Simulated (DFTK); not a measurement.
# GeSe (Pnma) in DFTK: a series of runs

One crystal, GeSe, is run at these levels: LDA; tasks: band structure, equation of state.

Program: DFTK 0.8.2. These are calculated values, not measurements. Logs are shortened: lines on timing, memory, paths and dates and some standing lists are left out, and cuts for length are marked.

### Step 1. The structure

The structure is orthorhombic, space group Pnma (No. 62). The conventional cell has a = 10.790 Å, b = 3.820 Å, c = 4.380 Å, α = 90.00°, β = 90.00°, γ = 90.00°. Se (site symmetry m) has 3 Ge at 2.54 to 2.58 Å as nearest neighbours. Ge (site symmetry m) is surrounded by 3 Se at 2.54 to 2.58 Å.

### Step 2. Band structure, LDA

Input file run.jl:

```julia
using DFTK
using PseudoPotentialData
using Unitful, UnitfulAtomic
using LinearAlgebra, Printf
include("save.jl")
disable_threading()

lines     = readlines("POSCAR")
lattice   = austrip(1u"Å") * parse(Float64, lines[2]) * hcat([parse.(Float64, split(l)) for l in lines[3:5]]...)
symbols   = vcat([fill(Symbol(s), parse(Int, n)) for (s, n) in zip(split(lines[6]), split(lines[7]))]...)
positions = [parse.(Float64, split(l)[1:3]) for l in lines[9:8+length(symbols)]]
pseudopotentials = PseudoFamily("cp2k.nc.sr.lda.v0_1.largecore.gth")
elements = Dict(s => ElementPsp(s, pseudopotentials) for s in unique(symbols))
atoms    = [elements[s] for s in symbols]

build_model(lattice, positions; symmetries=true) =
    model_DFT(lattice, atoms, positions;
              functionals=LDA(),
              temperature=austrip(0.05u"eV"),
              smearing=Smearing.FermiDirac(),
              symmetries)
Ecut  = 22.0  # hartree
kgrid = [2, 5, 4]
tol   = 1e-6
to_GPa = ustrip(uconvert(u"GPa", 1u"hartree/bohr^3"))

model = build_model(lattice, positions)
basis = PlaneWaveBasis(model; Ecut, kgrid)
display(basis)
scfres = self_consistent_field(basis;
                               tol,
                               nbandsalg=AdaptiveBands(model; n_bands_converge=25))
display(scfres.energies)
@printf "Fermi level: %.6f eV\n" ustrip(auconvert(u"eV", something(scfres.εF, NaN)))
forces = compute_forces_cart(scfres)
println("Forces (eV/Å)")
for (s, f) in zip(symbols, forces)
    @printf "%-3s %12.6f %12.6f %12.6f\n" s ustrip.(auconvert.(u"eV/Å", f))...
end
stress = compute_stresses_cart(scfres)
println("Stress (GPa)")
display(round.(stress * to_GPa; digits=4))
println("Levels at the first k-point (eV): ", round.(ustrip.(auconvert.(u"eV", scfres.eigenvalues[1][1:scfres.n_bands_converge])); digits=4))
save_scf!(scfres; forces, stress)

points = Dict("G" => [0.0, 0.0, 0.0], "R" => [0.5, 0.5, 0.5], "S" => [0.0, 0.5, 0.5], "T" => [0.5, 0.0, 0.5], "U" => [0.5, 0.5, 0.0], "X" => [0.0, 0.5, 0.0], "Y" => [0.0, 0.0, 0.5], "Z" => [0.5, 0.0, 0.0])
segments = [("G", "X", 5), ("X", "S", 4), ("S", "Y", 5), ("Y", "G", 4), ("G", "Z", 3), ("Z", "U", 5), ("U", "R", 4), ("R", "T", 5), ("T", "Z", 4), ("Y", "T", 3), ("U", "X", 3), ("S", "R", 3)]
kcoords = vcat([[points[a] + t * (points[b] - points[a]) for t in range(0, 1, n)] for (a, b, n) in segments]...)
bands = compute_bands(scfres, ExplicitKpoints(kcoords); n_bands=27, tol=1e-5)
for (k, ε) in zip(bands.basis.kpoints, bands.eigenvalues)
    @printf "%d %8.4f %8.4f %8.4f " k.spin k.coordinate...
    println(join([@sprintf("%9.4f", e) for e in ustrip.(auconvert.(u"eV", ε .- scfres.εF))]))
end
results["band_energies"] = rows(bands.eigenvalues); results["band_kpoints"] = rows(kcoords)
```

Input file POSCAR:

```
GeSe
1.0
   10.7900000000      0.0000000000      0.0000000000
    0.0000000000      3.8200000000      0.0000000000
    0.0000000000      0.0000000000      4.3800000000
Se Ge
4 4
Direct
    0.1480000000      0.2500000000      0.5030000000
    0.6480000000      0.2500000000      0.9970000000
    0.3520000000      0.7500000000      0.0030000000
    0.8520000000      0.7500000000      0.4970000000
    0.8790000000      0.2500000000      0.1060000000
    0.3790000000      0.2500000000      0.3940000000
    0.6210000000      0.7500000000      0.6060000000
    0.1210000000      0.7500000000      0.8940000000
```

Potentials or basis: cp2k.nc.sr.lda.v0_1.largecore.gth (LDA, GTH).

Run with:

```
julia --threads=1 run.jl  # save.jl only writes the numbers to a file and isn't shown; printed stress counts tension as positive; times include loading and compiling
```

Output:

```text
PlaneWaveBasis discretization:

    Ecut                 : 22.0 Ha
    fft_size             : (90, 36, 40), 129600 total points
    kgrid                : MonkhorstPack([2, 5, 4])
    num.   red. kpoints  : 40
    num. irred. kpoints  : 18

    Discretized Model(lda_x+lda_c_pw, 3D):
        lattice (in Bohr)    : [20.3901   , 0         , 0         ]
                               [0         , 7.21875   , 0         ]
                               [0         , 0         , 8.277     ]
        unit cell volume     : 1218.3 Bohr³

        atoms                : Ge₄Se₄
        pseudopot. family    : PseudoFamily("cp2k.nc.sr.lda.v0_1.largecore.gth")

        num. electrons       : 40
        spin polarization    : none
        temperature          : 0.0018375 Ha
        smearing             : DFTK.Smearing.FermiDirac()

        terms                : Kinetic()
                               AtomicLocal()
                               AtomicNonlocal()
                               Ewald(nothing)
                               PspCorrection()
                               Hartree()
                               Xc(lda_x, lda_c_pw)
                               Entropy()
n     Energy            log10(ΔE)   log10(Δρ)   Diag   Δtime
---   ---------------   ---------   ---------   ----   ------
  1   -53.93350901930                   -0.26    6.2    11.1s
  2   -54.01338078737       -1.10       -0.79    1.7    5.47s
  3   -54.03028685146       -1.77       -1.60    3.4    8.15s
  4   -54.03115657530       -3.06       -2.33    1.0    4.69s
  5   -54.03122141066       -4.19       -2.78    2.7    6.40s
  6   -54.03122754812       -5.21       -3.35    2.4    5.37s
  7   -54.03122837535       -6.08       -4.06    3.3    6.71s
  8   -54.03122840122       -7.59       -4.81    3.8    7.56s
  9   -54.03122840216       -9.03       -5.52    4.0    7.25s
 10   -54.03122840218      -10.71       -6.14    3.6    6.87s
Energy breakdown (in Ha):
    Kinetic             19.1058711
    AtomicLocal         -19.2354104
    AtomicNonlocal      5.8449395
    Ewald               -53.6738611
    PspCorrection       2.2502433
    Hartree             4.4352288
    Xc                  -12.7582378
    Entropy             -0.0000018

    total               -54.031228402178
Fermi level: 4.653568 eV
Forces (eV/Å)
Se     -0.085390     0.000000     0.124802
Se     -0.085390     0.000000    -0.124802
Se      0.085390    -0.000000     0.124802
Se      0.085390     0.000000    -0.124802
Ge     -0.065643     0.000000     0.135683
Ge     -0.065643    -0.000000    -0.135683
Ge      0.065643    -0.000000     0.135683
Ge      0.065643    -0.000000    -0.135683
Stress (GPa)
3×3 StaticArraysCore.SMatrix{3, 3, Float64, 9} with indices SOneTo(3)×SOneTo(3):
  2.0919  0.0     0.0
 -0.0     2.6857  0.0
  0.0     0.0     3.6995
Levels at the first k-point (eV): [-10.2532, -9.8694, -8.8008, -8.1906, -3.8778, -3.1742, -1.635, -1.059, -1.0062, 0.5027, 0.6894, 0.8516, 1.0054, 1.4694, 2.3721, 2.5534, 3.0941, 3.2964, 3.5841, 4.3077, 4.993, 7.0214, 7.0919, 7.1092, 7.4259]
1   0.0000   0.0000   0.0000  -14.9068 -14.5230 -13.4544 -12.8442  -8.5313  -7.8278  -6.2885  -5.7126  -5.6598  -4.1509  -3.9641  -3.8019  -3.6482  -3.1842  -2.2815  -2.1002  -1.5595  -1.3572  -1.0695  -0.3459   0.3395   2.3678   2.4383   2.4556   2.7723   3.1784   3.2052
1   0.0000   0.1250   0.0000  -14.7922 -14.4178 -13.3823 -12.8166  -8.6554  -8.0015  -6.3881  -6.1751  -5.6186  -4.0422  -4.0173  -3.7013  -3.5969  -3.4200  -2.2435  -2.0442  -1.8712  -1.1469  -1.0267  -0.4766   0.4659   2.1575   2.5286   2.7367   2.9690   2.9850   3.4204
1   0.0000   0.2500   0.0000  -14.4617 -14.1197 -13.2149 -12.7994  -8.9759  -8.3921  -7.2038  -6.8766  -5.3263  -4.0592  -3.6989  -3.5706  -3.4103  -3.3651  -2.2634  -2.0715  -1.8823  -1.0300  -1.0248  -0.8388   0.7793   0.8652   1.6954   2.2359   2.4228   2.8898   2.9132
1   0.0000   0.3750   0.0000  -13.9620 -13.6940 -13.1151 -12.9640  -9.2269  -8.6024  -8.2676  -7.6482  -4.7659  -3.8747  -3.4869  -3.1392  -3.0683  -2.9953  -2.4184  -1.8991  -1.8224  -1.6044  -1.2018  -1.1989   0.5190   1.0184   1.1165   1.3769   1.4218   1.9705   2.0368
1   0.0000   0.5000   0.0000  -13.4002 -13.4002 -13.2879 -13.2879  -9.0178  -9.0178  -8.3257  -8.3257  -4.1167  -4.1167  -3.0894  -3.0894  -2.8171  -2.8171  -2.2725  -2.2725  -1.7488  -1.7488  -1.4788  -1.4788   0.8432   0.8432   0.8928   0.8928   1.4488   1.4488   2.0977
1   0.0000   0.5000   0.0000  -13.4002 -13.4002 -13.2879 -13.2879  -9.0178  -9.0178  -8.3257  -8.3257  -4.1167  -4.1167  -3.0894  -3.0894  -2.8171  -2.8171  -2.2725  -2.2725  -1.7488  -1.7488  -1.4788  -1.4788   0.8432   0.8432   0.8928   0.8928   1.4488   1.4488   2.0977
[... 40 lines left out ...]
1   0.2500   0.5000   0.5000  -13.1363 -13.1363 -13.1176 -13.1176  -8.3388  -8.3388  -8.2431  -8.2431  -5.4746  -5.4746  -5.1046  -5.1046  -4.3570  -4.3570  -3.9567  -3.9567  -2.1991  -2.1991  -1.6862  -1.6862   2.3666   2.3666   2.6872   2.6872   4.6199   4.6199   4.6418
1   0.5000   0.5000   0.5000  -13.1269 -13.1269 -13.1269 -13.1269  -8.2951  -8.2951  -8.2951  -8.2951  -5.2053  -5.2053  -5.2053  -5.2053  -4.3493  -4.3493  -4.3493  -4.3493  -1.7426  -1.7426  -1.7426  -1.7426   2.2608   2.2608   2.2608   2.2608   4.6177   4.6177   4.6177
```

Wall time 2.6 min (1 thread of Intel Xeon Platinum 8488C (Sapphire Rapids), shared host); peak memory 2.8 GiB.

What came out:

* Free energy: -1470.2646 eV
* Pressure: -2.8 GPa
* Largest force: 0.151 eV/Å
* Band gap on the k mesh: 0.69 eV, direct
* Band gap along the path: 0.58 eV, indirect (least direct gap 0.69 eV)

Forces on the atoms (eV/Å):
```
Se  -0.085  0.000  0.125
Se  -0.085  0.000 -0.125
Se   0.085  0.000  0.125
Se   0.085  0.000 -0.125
Ge  -0.066  0.000  0.136
Ge  -0.066  0.000 -0.136
Ge   0.066  0.000  0.136
Ge   0.066  0.000 -0.136
```

Levels at the corners of the path, in eV from the valence-band top:
| point | band 17 | band 18 | band 19 | band 20 | band 21 | band 22 | band 23 | band 24 |
| --- | --- | --- | --- | --- | --- | --- | --- | --- |
| Γ | -1.32 | -1.12 | -0.83 | -0.10 | 0.58 | 2.61 | 2.68 | 2.70 |
| X | -1.51 | -1.51 | -1.24 | -1.24 | 1.08 | 1.08 | 1.13 | 1.13 |
| S | -2.28 | -2.28 | -1.57 | -1.57 | 2.90 | 2.90 | 3.24 | 3.24 |
| Y | -1.05 | -1.05 | -0.43 | -0.43 | 1.27 | 1.27 | 2.02 | 2.02 |
| Γ | -1.32 | -1.12 | -0.83 | -0.10 | 0.58 | 2.61 | 2.68 | 2.70 |
| Z | -1.63 | -1.63 | -0.41 | -0.41 | 2.29 | 2.29 | 2.47 | 2.47 |
| U | -1.64 | -1.64 | -1.64 | -1.64 | 1.42 | 1.42 | 1.42 | 1.42 |
| R | -1.50 | -1.50 | -1.50 | -1.50 | 2.50 | 2.50 | 2.50 | 2.50 |
| T | -0.67 | -0.67 | -0.53 | -0.53 | 1.33 | 1.33 | 1.98 | 1.98 |
| Z | -1.63 | -1.63 | -0.41 | -0.41 | 2.29 | 2.29 | 2.47 | 2.47 |
| Y | -1.05 | -1.05 | -0.43 | -0.43 | 1.27 | 1.27 | 2.02 | 2.02 |
| T | -0.67 | -0.67 | -0.53 | -0.53 | 1.33 | 1.33 | 1.98 | 1.98 |
| U | -1.64 | -1.64 | -1.64 | -1.64 | 1.42 | 1.42 | 1.42 | 1.42 |
| X | -1.51 | -1.51 | -1.24 | -1.24 | 1.08 | 1.08 | 1.13 | 1.13 |
| S | -2.28 | -2.28 | -1.57 | -1.57 | 2.90 | 2.90 | 3.24 | 3.24 |
| R | -1.50 | -1.50 | -1.50 | -1.50 | 2.50 | 2.50 | 2.50 | 2.50 |

Caveat: GTH potentials come without recommended cutoffs, and this one wasn't checked for convergence; the mesh misses the band edges, which the band path finds closer together.

### Step 3. Equation of state, LDA

Input file run.jl:

```julia
using DFTK
using PseudoPotentialData
using Unitful, UnitfulAtomic
using LinearAlgebra, Printf
include("save.jl")
disable_threading()

lines = readlines("GeSe.cif")
tag(name) = parse(Float64, split(only(filter(startswith(name), lines)))[2])
a, b, c = tag.(["_cell_length_a", "_cell_length_b", "_cell_length_c"])
α, β, γ = deg2rad.(tag.(["_cell_angle_alpha", "_cell_angle_beta", "_cell_angle_gamma"]))
cx, cy  = cos(β), (cos(α) - cos(β) * cos(γ)) / sin(γ)
lattice = austrip(1u"Å") * [a b*cos(γ) c*cx; 0 b*sin(γ) c*cy; 0 0 c*sqrt(1 - cx^2 - cy^2)]
sites     = split.(lines[findlast(startswith("_atom_site_"), lines)+1:end])
symbols   = [Symbol(s[2]) for s in sites]
positions = [parse.(Float64, s[5:7]) for s in sites]
pseudopotentials = PseudoFamily("cp2k.nc.sr.lda.v0_1.largecore.gth")
elements = Dict(s => ElementPsp(s, pseudopotentials) for s in unique(symbols))
atoms    = [elements[s] for s in symbols]

build_model(lattice, positions; symmetries=true) =
    model_DFT(lattice, atoms, positions;
              functionals=LDA(),
              temperature=austrip(0.05u"eV"),
              smearing=Smearing.FermiDirac(),
              symmetries)
Ecut  = 22.0  # hartree
kgrid = [2, 4, 4]
tol   = 1e-6
to_GPa = ustrip(uconvert(u"GPa", 1u"hartree/bohr^3"))

results["points"] = []
for scale in [0.94, 0.96, 0.98, 1.0, 1.02, 1.04, 1.06]
    println("\n=== scale = ", scale)
    model = build_model(cbrt(scale) * lattice, positions)
    basis = PlaneWaveBasis(model; Ecut, kgrid)
    t0 = time()
    scfres = self_consistent_field(basis;
                                   tol,
                                   nbandsalg=AdaptiveBands(model; n_bands_converge=25))
    seconds = time() - t0
    @printf "SCF: %d iterations, %.1f s\n" scfres.n_iter seconds
    forces = compute_forces_cart(scfres)
    stress = compute_stresses_cart(scfres)
    @printf "V = %.5f Å^3  F = %.8f Ha  max force = %.5f eV/Å  p = %.4f GPa\n" ustrip(auconvert(u"Å^3", model.unit_cell_volume)) scfres.energies.total ustrip(auconvert(u"eV/Å", maximum(norm, forces))) (-tr(stress) / 3 * to_GPa)
    push!(results["points"], save_scf!(scfres; forces, stress, d=Dict{String,Any}("seconds" => seconds, "n_matvec" => get(scfres, :n_matvec, 0))))
end

# third-order Birch-Murnaghan fit in x = V^(-2/3)
V = [0.94, 0.96, 0.98, 1.0, 1.02, 1.04, 1.06] * abs(det(lattice))
E = [p["total"] for p in results["points"]]
x = V .^ (-2 / 3)
c = [x .^ 0 x x .^ 2 x .^ 3] \ E
Δ = c[3]^2 - 3c[2] * c[4]
if Δ > 0
    x0 = (-c[3] + sqrt(Δ)) / 3c[4]
    B0 = 4 / 9 * x0^(7 / 2) * (2c[3] + 6c[4] * x0)
    @printf "V0 = %.4f Å^3  B0 = %.2f GPa\n" ustrip(auconvert(u"Å^3", x0^(-3 / 2))) B0 * to_GPa
end
```

Input file GeSe.cif:

```cif
data_GeSe
_cell_length_a 10.79000000
_cell_length_b 3.82000000
_cell_length_c 4.38000000
_cell_angle_alpha 90.00000000
_cell_angle_beta 90.00000000
_cell_angle_gamma 90.00000000
_space_group_name_H-M_alt 'P1'
_space_group_name_Hall 'P 1'
_space_group_IT_number 1
loop_
_space_group_symop_operation_xyz
'x,y,z'
loop_
_atom_site_label
_atom_site_type_symbol
_atom_site_symmetry_multiplicity
_atom_site_Wyckoff_symbol
_atom_site_fract_x
_atom_site_fract_y
_atom_site_fract_z
_atom_site_occupancy
Se1 Se 1 a 0.1480000000 0.2500000000 0.5030000000 1
Se2 Se 1 a 0.6480000000 0.2500000000 0.9970000000 1
Se3 Se 1 a 0.3520000000 0.7500000000 0.0030000000 1
Se4 Se 1 a 0.8520000000 0.7500000000 0.4970000000 1
Ge1 Ge 1 a 0.8790000000 0.2500000000 0.1060000000 1
Ge2 Ge 1 a 0.3790000000 0.2500000000 0.3940000000 1
Ge3 Ge 1 a 0.6210000000 0.7500000000 0.6060000000 1
Ge4 Ge 1 a 0.1210000000 0.7500000000 0.8940000000 1
```

Potentials or basis: cp2k.nc.sr.lda.v0_1.largecore.gth (LDA, GTH).

Run with:

```
julia --threads=1 run.jl  # save.jl only writes the numbers to a file and isn't shown; printed stress counts tension as positive; times include loading and compiling
```

Output:

```text
=== scale = 0.94
n     Energy            log10(ΔE)   log10(Δρ)   Diag   Δtime
---   ---------------   ---------   ---------   ----   ------
  1   -53.95309787228                   -0.26    6.6    10.6s
  2   -54.01697843150       -1.19       -0.80    1.3    4.72s
  3   -54.03143258526       -1.84       -1.62    3.3    6.62s
  4   -54.03217215027       -3.13       -2.33    1.0    4.19s
  5   -54.03223622838       -4.19       -2.80    2.6    6.11s
  6   -54.03224123982       -5.30       -3.36    2.4    4.61s
  7   -54.03224196369       -6.14       -4.08    3.6    5.77s
  8   -54.03224198928       -7.59       -4.82    4.0    6.30s
  9   -54.03224199015       -9.06       -5.59    3.9    6.61s
 10   -54.03224199017      -10.70       -6.33    4.0    6.55s
SCF: 10 iterations, 62.8 s
V = 169.70193 Å^3  F = -54.03224199 Ha  max force = 0.34920 eV/Å  p = 1.1190 GPa

=== scale = 0.96
n     Energy            log10(ΔE)   log10(Δρ)   Diag   Δtime
---   ---------------   ---------   ---------   ----   ------
[... 51 further cycles ...]
  2   -54.00413558028       -1.00       -0.79    1.8    4.71s
  3   -54.02201112670       -1.75       -1.60    3.4    7.26s
  4   -54.02276302848       -3.12       -2.45    1.0    4.76s
  5   -54.02280698873       -4.36       -2.77    3.7    7.57s
  6   -54.02281356982       -5.18       -3.44    1.7    4.99s
  7   -54.02281417989       -6.21       -3.98    3.7    7.04s
  8   -54.02281420750       -7.56       -4.68    2.4    5.94s
  9   -54.02281420911       -8.79       -5.23    4.1    6.90s
 10   -54.02281420920      -10.05       -5.93    2.8    6.24s
 11   -54.02281420920      -11.24       -6.42    4.3    8.27s
SCF: 11 iterations, 74.8 s
V = 191.36600 Å^3  F = -54.02281421 Ha  max force = 0.49306 eV/Å  p = -5.6767 GPa
V0 = 174.4658 Å^3  B0 = 65.74 GPa
```

Wall time 10 min (1 thread of Intel Xeon Platinum 8488C (Sapphire Rapids), shared host); peak memory 2.7 GiB.

What came out:

```yaml
Equilibrium_volume: 21.81 Å³/atom
Bulk_modulus_at_fixed_shape_and_positions: 66 GPa
Pressure_derivative_of_the_bulk_modulus: "4.4 (rough: it moves with the points fitted)"
```

Energy against volume, from the lowest point:
```csv
volume (Å³/atom),energy (meV/atom)
21.213,3.37
21.664,0.00
22.115,0.74
22.567,4.96
23.018,12.35
23.469,22.58
23.921,35.44
```

Caveat: the k mesh is coarse (spacing up to 0.41 Å⁻¹), so the values aren't converged; GTH potentials come without recommended cutoffs, and this one wasn't checked for convergence; the cell was scaled at fixed shape and fractional positions, which overstates the stiffness of a crystal with free parameters, most of all of layers and chains.
